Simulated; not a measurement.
# PtS2: equation of state with r2SCAN

Crystal: PtS2.

```
CELL_PARAMETERS angstrom
3.54320 0.00000 0.00000
-1.77160 3.06850 0.00000
0.00000 0.00000 5.03880
ATOMIC_POSITIONS crystal
Pt 0.00000 0.00000 0.00000
S 0.66667 0.33333 0.77300
S 0.33333 0.66667 0.22700
```

```
Program             : unnamed code
Task                : equation of state
Functional          : r2SCAN
Potentials or basis : all-electron LAPW, scalar-relativistic
Basis error allowed : 0.002 eV/atom
k mesh              : 9 × 9 × 5
Occupations         : fermi-dirac, width 0.05 eV
Spin                : no spin polarisation
```

| Quantity | Value |
| --- | --- |
| Equilibrium volume | 19.39 Å³/atom (rough: see the caveat) |
| Bulk modulus at fixed shape and positions | 135 GPa (rough) |

Energy against volume, from the lowest point:
| volume (Å³/atom) | energy (meV/atom) |
| --- | --- |
| 17.165 | 135.42 |
| 17.531 | 90.78 |
| 17.896 | 56.27 |
| 18.261 | 30.83 |
| 18.626 | 13.52 |
| 18.992 | 3.50 |
| 19.357 | 0.00 |

All runs of the series together: 2 min on 2 threads of Arm Neoverse V2, on a shared host.

Caveat: the minimum lies near or beyond the end of the volumes run; the cell was scaled at fixed shape and fractional positions, which overstates the stiffness of a crystal with free parameters, most of all of layers and chains. The run has no spin-orbit coupling, so splittings on Pt are missing.
